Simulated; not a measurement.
# LaNi4B (P6/mmm): how the settings move a single-point run

Aim: see which settings change the result for LaNi4B (P6/mmm), by how much, and at what cost.

Program: an electronic-structure code. Level of theory: reference: DFT PBE, scalar-relativistic, plane waves, PAW. These are calculated values, not measurements.

2 further runs of the same task are left out: 1 that didn't finish, 1 set aside as unsound or not needed.

## Step 1: The structure to begin with

Symmetry: P6/mmm, No. 191, hexagonal system. Conventional cell: a = 5.107 Å, b = 5.107 Å, c = 7.015 Å, α = 90.00°, β = 90.00°, γ = 120.00°. La (site symmetry 6/mmm) has 12 Ni at 2.93 Å and 6 B at 2.95 Å as nearest neighbours. La (site symmetry 6/mmm) is surrounded by 18 Ni at 2.95 to 3.29 Å. Around Ni (site symmetry 2mm) lie 2 B at 2.06 Å. Around Ni (site symmetry -6m2) lie 6 Ni at 2.54 Å. B (site symmetry -6m2) has 6 Ni at 2.06 Å and 3 La at 2.95 Å as nearest neighbours.

Structure file:

```
La Ni B
1.0
     5.10663    0.00000    0.00000
    -2.55331    4.42247    0.00000
     0.00000    0.00000    7.01468
La Ni B
2 8 2
Direct
  0.00000 0.00000 0.50000
  0.00000 0.00000 0.00000
  0.50000 0.00000 0.29512
  0.50000 0.50000 0.29512
  0.00000 0.50000 0.29512
  0.00000 0.50000 0.70488
  0.50000 0.50000 0.70488
  0.50000 0.00000 0.70488
  0.33333 0.66667 0.00000
  0.66667 0.33333 0.00000
  0.33333 0.66667 0.50000
  0.66667 0.33333 0.50000
```

## Step 2: The reference run

input.yaml reads:

```yaml
crystal:
  lattice:
    - [5.10662659, 0.0, 0.0]
    - [-2.553313295, 4.4224683545, 0.0]
    - [0.0, 0.0, 7.0146848962]
  atoms:
    - { symbol: La, position: [0.0, 0.0, 0.5] }
    - { symbol: La, position: [0.0, 0.0, 0.0] }
    - { symbol: Ni, position: [0.5, 0.0, 0.2951188417], spin: 0.05 }
    - { symbol: Ni, position: [0.5, 0.5, 0.2951188417], spin: 0.05 }
    - { symbol: Ni, position: [0.0, 0.5, 0.2951188417], spin: 0.05 }
    - { symbol: Ni, position: [0.0, 0.5, 0.7048811583], spin: 0.05 }
    - { symbol: Ni, position: [0.5, 0.5, 0.7048811583], spin: 0.05 }
    - { symbol: Ni, position: [0.5, 0.0, 0.7048811583], spin: 0.05 }
    - { symbol: Ni, position: [0.3333333333, 0.6666666667, 0.0], spin: 0.05 }
    - { symbol: Ni, position: [0.6666666667, 0.3333333333, 0.0], spin: 0.05 }
    - { symbol: B, position: [0.3333333333, 0.6666666667, 0.5] }
    - { symbol: B, position: [0.6666666667, 0.3333333333, 0.5] }
basis:
  ecutwfc: 420
  ecutrho_ratio: 4
kpoints:
  mp_grid: { grid: [6, 6, 4] }
  band_path:
    path:
      - [[0.0, 0.0, 0.0], [0.5, 0.0, 0.0], [0.33333333, 0.33333333, 0.0], [0.0, 0.0, 0.0], [0.0, 0.0, 0.5], [0.5, 0.0, 0.5], [0.33333333, 0.33333333, 0.5], [0.0, 0.0, 0.5]]
      - [[0.5, 0.0, 0.5], [0.5, 0.0, 0.0]]
      - [[0.33333333, 0.33333333, 0.5], [0.33333333, 0.33333333, 0.0]]
    npoints: 10
hamiltonian:
  xc: pbe
scf:
  occupations: { method: gaussian, width: 0.05 }
  lower_state_search: "off"
  n_extra_bands: 59
output:
  forces: true
  stress: true
  eigenvalues: true
  populations: true
  hubbard: { sites: [{ species: La, l: f }] }
  dos: { projected: true, de: 0.02, nscf_kmesh: { grid: [9, 9, 6] } }
  bader: false
  write_density: true
  write_potential: true
  elf: true
  volumetric_format: npy
magnetization:
  spin_polarized: true
checkpoint:
  read: start.run
  write: ck
  compress: false
  write_wavefunctions: false
  write_every: 100000
```

The run is started by

```sh
dft run input.yaml --threads 4 --pin off --max-ram 8192MiB --backend cpu --events-out ev --progress --plain --runs-dir out
```

The main lines of its log:

```text
[...]
Basis set: ecut = 420 eV, 3113 PW (Γ), exchange–correlation on 72×72×96 points (8 copies of the dense FFT grid, shifted against one another)
[...]
Magnetic group: BNS 191.233 (UNI 1463), of the structure as read, at distance tolerance 5.4e-5 Å
k-points: 21 of 144
[...]
SCF iter   1: F=—  HF=-59534.779889 eV  |F-HF|=—  |Δ(HF+E_count)|=         —  Δρ=4.84e-7 (↑4.84e-7 ↓4.82e-7)  dr2=1.04e-9  dr2_m=3.68e-15  M=0.000 μB ∫|m|=0.000 μB  β_m=0.30  ethr=1.04e-8  ⟨swp⟩=4.2  Hψ=44418  notcnv=0
preconditioner: auto → Kerker (q_TF=auto, 2.766 Å⁻¹)  [metal: Δε(μ)=0.051 eV  Ē_g=11.804 eV  σ=0.050 eV  W_gap=0.49  n_scr=54 (ndim 8)  ℏωp=30.1 eV  f_vac=0.000  D(μ)=3.27/eV (n_scr^D=22)]
[...]
SCF iter   2: F=-59534.779885 eV  HF=-59534.779885 eV  |F-HF|=2.20e-9  |Δ(HF+E_count)|=   3.42e-6  Δρ=7.09e-7 (↑7.09e-7 ↓7.09e-7)  dr2=2.15e-9  dr2_m=1.73e-16  M=0.000 μB ∫|m|=0.000 μB  ethr=1.00e-12  ⟨swp⟩=12.7  Hψ=34222  notcnv=0
[...]
SCF converged after 2 iterations
Magnetization: 0.0000 μB (86.0000 up, 86.0000 down)
[...]
Free energy (F): -59534.779885 eV
[...]
E sigma→0 (E₀):  -59534.777844 eV
[...]
Fermi energy:    16.113513 eV
[...]
  P = ⅓ Tr σ = 0.0257 GPa (0.257 kbar)
[...]
```

It took 45 s on 4 threads of Intel Xeon 6975P-C (Granite Rapids), shared host; peak memory 2.4 GiB.

## Step 3: Variant: xc_grid 1, occupations.method cold, occupations.width 0.1, lower_state_search left out

input.yaml reads:

```yaml
crystal:
  lattice:
    - [5.106626589953, 0.0, 0.0]
    - [-2.553313294977, 4.422468354541, 0.0]
    - [0.0, 0.0, 7.0146848962]
  atoms:
    - { symbol: La, position: [0.0, 0.0, 0.5] }
    - { symbol: La, position: [0.0, 0.0, 0.0] }
    - { symbol: Ni, position: [0.5, 0.0, 0.2951188417], spin: 0.8 }
    - { symbol: Ni, position: [0.5, 0.5, 0.2951188417], spin: 0.8 }
    - { symbol: Ni, position: [0.0, 0.5, 0.2951188417], spin: 0.8 }
    - { symbol: Ni, position: [0.0, 0.5, 0.7048811583], spin: 0.8 }
    - { symbol: Ni, position: [0.5, 0.5, 0.7048811583], spin: 0.8 }
    - { symbol: Ni, position: [0.5, 0.0, 0.7048811583], spin: 0.8 }
    - { symbol: Ni, position: [0.3333333333333, 0.6666666666667, 0.0], spin: 0.8 }
    - { symbol: Ni, position: [0.6666666666667, 0.3333333333333, 0.0], spin: 0.8 }
    - { symbol: B, position: [0.3333333333333, 0.6666666666667, 0.5] }
    - { symbol: B, position: [0.6666666666667, 0.3333333333333, 0.5] }
basis:
  ecutwfc: 420
  ecutrho_ratio: 4
  xc_grid: 1
kpoints:
  mp_grid: { grid: [6, 6, 4] }
hamiltonian:
  xc: pbe
scf:
  occupations: { method: cold, width: 0.1 }
output:
  forces: true
  stress: true
magnetization:
  spin_polarized: true
```

The run is started by

```sh
dft run input.yaml --threads 4 --pin off --max-ram 8192MiB --backend cpu --events-out ev --progress --plain --runs-dir out
```

Log, cut to the lines that bear on the results:

```text
Warning: RAYON_NUM_THREADS=4 ignored (pool sized by the plan → 4); use --threads N
[...]
Pseudopotentials: kind: paw
Pseudopotential: La, paw, valence charge 11, recommended cutoff 420 eV (normal), La.paw
Pseudopotential: Ni, paw, valence charge 18, recommended cutoff 420 eV (normal), Ni.paw
Pseudopotential: B, paw, valence charge 3, recommended cutoff 420 eV (normal), B.paw
Functional definition: PBE
[...]
Crystal: 12 atoms, lattice volume = 158.419 Å³
Basis set: ecut = 420 eV, 3113 PW (Γ)
Bands: 108, of which v1, the nominal top of the filled ones, is band 86 counted from 1 (85 counted from 0)
Symmetry: 24 space group operations
Space group: P6/mmm (ITA 191), of the structure as read, at distance tolerance 5.4e-5 Å
Magnetic group: BNS 191.233 (UNI 1463), of the structure as read, at distance tolerance 5.4e-5 Å
k-points: 21 of 144
[...]
Starting moments: Σ|m| = 6.4 μB on 8 of 12 sites
[...]
SCF iter   1: F=—  HF=-59540.992039 eV  |F-HF|=—  |Δ(HF+E_count)|=         —  Δρ=1.43e-1 (↑1.43e-1 ↓6.11e-2)  dr2=5.69e1  dr2_m=3.37e0  M=2.116 μB ∫|m|=3.150 μB  β_m=0.30  ethr=3.10e-3  ⟨swp⟩=5.3  Hψ=14757  notcnv=0
[...]
spin=Collinear: Kerker preconditioning applied to the charge; magnetization (m = ρ↑ − ρ↓) channel mixes plain (no charge-response kernel on spin).
[...]
iteration 11: the input's own smearing fills from here on; a Gaussian of 0.1 eV has filled iterations ahead of it
[...]
WARN: the starting moments were not kept: the SCF closed with an absolute magnetisation of 1.0e-5 μB, where they sum to 6.4 μB in size (8 sites). That is at most 0.1 of that sum. Measured as dr2_m measures the in/out step, that magnetisation stands 4.0e-11 eV from none, at or under the [...]
this state was not tested for a lower state beside it, because cold or Methfessel-Paxton smearing, or corrected tetrahedra, fill the levels in a way that the test cannot read (fill_not_monotonic; see scf.lower_state_search)
SCF converged after 18 iterations
Magnetization: -0.0000 μB (86.0000 up, 86.0000 down)
Absolute magnetization: 0.0000 μB (∫|ρ↑−ρ↓|, with the PAW one-centre terms)
Spin contamination: 0.0000 ħ² per cell (⟨S²⟩ above its minimum at these occupations)
[...]
Free energy (F): -59534.777487 eV
[...]
E sigma→0 (E₀):  -59534.779912 eV
Entropy (-TS):   0.007276 eV (0.606 meV/atom)
Fermi energy:    16.097757 eV
Step filling:    the computed levels leave a gap of 0.0000 eV = 0.0 smearing widths at the electron count; against every level under it full and every level over it empty, smearing changes F+E_penalty+E_count by +0.250 meV and its σ→0 estimate by -2.175 meV
[...]
--- Forces (eV/Å), atoms counted from 1 ---
  atom   1  La     0.00000000    -0.00000000     0.00000000
  atom   2  La    -0.00000000     0.00000000     0.00000000
  atom   3  Ni     0.00000000     0.00000000     0.00738971
  atom   4  Ni    -0.00000000     0.00000000     0.00738971
  atom   5  Ni     0.00000000    -0.00000000     0.00738971
  atom   6  Ni     0.00000000     0.00000000    -0.00738971
  atom   7  Ni     0.00000000    -0.00000000    -0.00738971
  atom   8  Ni    -0.00000000     0.00000000    -0.00738971
[...]
--- Stress (GPa, compression-positive) ---
        0.052358       0.000000       0.000000
        0.000000       0.052358       0.000000
        0.000000       0.000000      -0.011930
  P = ⅓ Tr σ = 0.0309 GPa (0.309 kbar)
```

Wall time 20 s (4 threads of Intel Xeon 6975P-C (Granite Rapids), shared host); peak memory 1.1 GiB.

Changing the numerical grids, smearing and search for lower states hardly moves the energy: -0.2 meV/atom.

## Step 4: Changed: ecutwfc 300 eV, lower_state_search left out

input.yaml reads:

```yaml
crystal:
  lattice:
    - [5.106626589953, 0.0, 0.0]
    - [-2.553313294977, 4.422468354541, 0.0]
    - [0.0, 0.0, 7.0146848962]
  atoms:
    - { symbol: La, position: [0.0, 0.0, 0.5] }
    - { symbol: La, position: [0.0, 0.0, 0.0] }
    - { symbol: Ni, position: [0.5, 0.0, 0.2951188417], spin: 0.8 }
    - { symbol: Ni, position: [0.5, 0.5, 0.2951188417], spin: 0.8 }
    - { symbol: Ni, position: [0.0, 0.5, 0.2951188417], spin: 0.8 }
    - { symbol: Ni, position: [0.0, 0.5, 0.7048811583], spin: 0.8 }
    - { symbol: Ni, position: [0.5, 0.5, 0.7048811583], spin: 0.8 }
    - { symbol: Ni, position: [0.5, 0.0, 0.7048811583], spin: 0.8 }
    - { symbol: Ni, position: [0.3333333333333, 0.6666666666667, 0.0], spin: 0.8 }
    - { symbol: Ni, position: [0.6666666666667, 0.3333333333333, 0.0], spin: 0.8 }
    - { symbol: B, position: [0.3333333333333, 0.6666666666667, 0.5] }
    - { symbol: B, position: [0.6666666666667, 0.3333333333333, 0.5] }
basis:
  ecutwfc: "300 eV"
  ecutrho_ratio: 4
kpoints:
  mp_grid: { grid: [6, 6, 4] }
hamiltonian:
  xc: pbe
scf:
  occupations: { method: gaussian, width: 0.05 }
output:
  forces: true
  stress: true
magnetization:
  spin_polarized: true
```

The run is started by

```sh
dft run input.yaml --threads 4 --pin off --max-ram 8192MiB --backend cpu --events-out ev --progress --plain --runs-dir out
```

Log, cut to the lines that bear on the results:

```text
Warning: basis.ecutwfc = 300 eV is below the records' recommended 420 eV, and the density's cutoff is lower with it unless basis.ecutrho_ratio is high enough to keep the records' density cutoff: compare with a run at a higher cutoff
Warning: basis.ecutrho_ratio = 4 (ecutrho = 1200 eV) is below the records' recommended 1680 eV
Warning: RAYON_NUM_THREADS=4 ignored (pool sized by the plan → 4); use --threads N
[...]
[... 5 set-up lines as earlier in the session ...]
[...]
Crystal: 12 atoms, lattice volume = 158.419 Å³
Basis set: ecut = 300 eV, 1873 PW (Γ), exchange–correlation on 60×60×80 points (8 copies of the dense FFT grid, shifted against one another)
Bands: 108, of which v1, the nominal top of the filled ones, is band 86 counted from 1 (85 counted from 0)
[... 2 set-up lines as earlier in the session ...]
[...]
WARN: the starting moments were not kept: the SCF closed with an absolute magnetisation of 3.8e-6 μB, where they sum to 6.4 μB in size (8 sites). That is at most 0.1 of that sum. Measured as dr2_m measures the in/out step, that magnetisation stands 2.0e-12 eV from none, at or under the [...]
SCF converged after 16 iterations
Magnetization: 0.0000 μB (86.0000 up, 86.0000 down)
Absolute magnetization: 0.0000 μB (∫|ρ↑−ρ↓|, with the PAW one-centre terms)
Spin contamination: 0.0000 ħ² per cell (⟨S²⟩ above its minimum at these occupations)
[...]
Free energy (F): -59532.278737 eV
[...]
E sigma→0 (E₀):  -59532.276607 eV
Entropy (-TS):   -0.004260 eV (-0.355 meV/atom)
Fermi energy:    16.079699 eV
[...]
--- Forces (eV/Å), atoms counted from 1 ---
  atom   1  La     0.00000000    -0.00000000     0.00000000
  atom   2  La    -0.00000000     0.00000000     0.00000000
  atom   3  Ni     0.00000000     0.00000000     0.05382037
  atom   4  Ni    -0.00000000     0.00000000     0.05382037
  atom   5  Ni    -0.00000000    -0.00000000     0.05382037
  atom   6  Ni    -0.00000000     0.00000000    -0.05382037
  atom   7  Ni     0.00000000    -0.00000000    -0.05382037
  atom   8  Ni    -0.00000000    -0.00000000    -0.05382037
[...]
--- Stress (GPa, compression-positive) ---
        0.835374       0.000000       0.000000
       -0.000000       0.835374       0.000000
        0.000000       0.000000       1.101872
  P = ⅓ Tr σ = 0.9242 GPa (9.242 kbar)
```

Run time: 11 s. Hardware: 4 threads of Intel Xeon 6975P-C (Granite Rapids), shared host; peak memory 0.86 GiB.

Changing the cutoff and search for lower states moves the energy by +208.4 meV/atom, and the pressure goes from 0.0 to 0.9 GPa and the largest force goes from 0.00 to 0.05 eV/Å. The log warns that the cutoff is under what these potentials recommend, so the shift holds truncation error.

## Step 5: Side by side

| run | ending | energy change | pressure (GPa) | gap (eV) | force (eV/Å) | cycles | time |
| --- | --- | --- | --- | --- | --- | --- | --- |
| reference | converged | 0 | 0.0 | 0.00 | 0.00 | - | 45 s |
| 1: xc_grid 1, occupations.method cold, occupations.width 0.1, lower_state_search left out | converged | -0.2 meV/atom (σ→0) | 0.0 | 0.00 | 0.01 | 18 | 20 s |
| 2: ecutwfc 300 eV, lower_state_search left out | converged | +208.4 meV/atom | 0.9 | 0.00 | 0.05 | 16 | 11 s |

Times don't compare one to one where runs were asked for different outputs or read a saved state (see the inputs); cycles may leave out searches for a lower state.

Residual by cycle in the longest SCF loop of each run; runs are numbered as in the table. The quantity is the density residual dr2, in eV.

```csv
cycle,reference,run 1,run 2
1,1.0e-9,56.9,53.7
3,-,1.67,2.33
4,-,2.15,1.13
6,-,0.188,0.0967
7,-,0.041,0.0404
9,-,6.1e-4,3.1e-4
10,-,1.3e-4,3.9e-5
12,-,0.0168,1.2e-6
13,-,2.1e-4,2.0e-7
15,-,1.0e-5,6.1e-8
16,-,1.4e-7,5.9e-8
18,-,2.0e-9,-
```

What this shows: Run 2 ran under the cutoff that the potentials recommend, as the log warns, so basis error is mixed into its values.
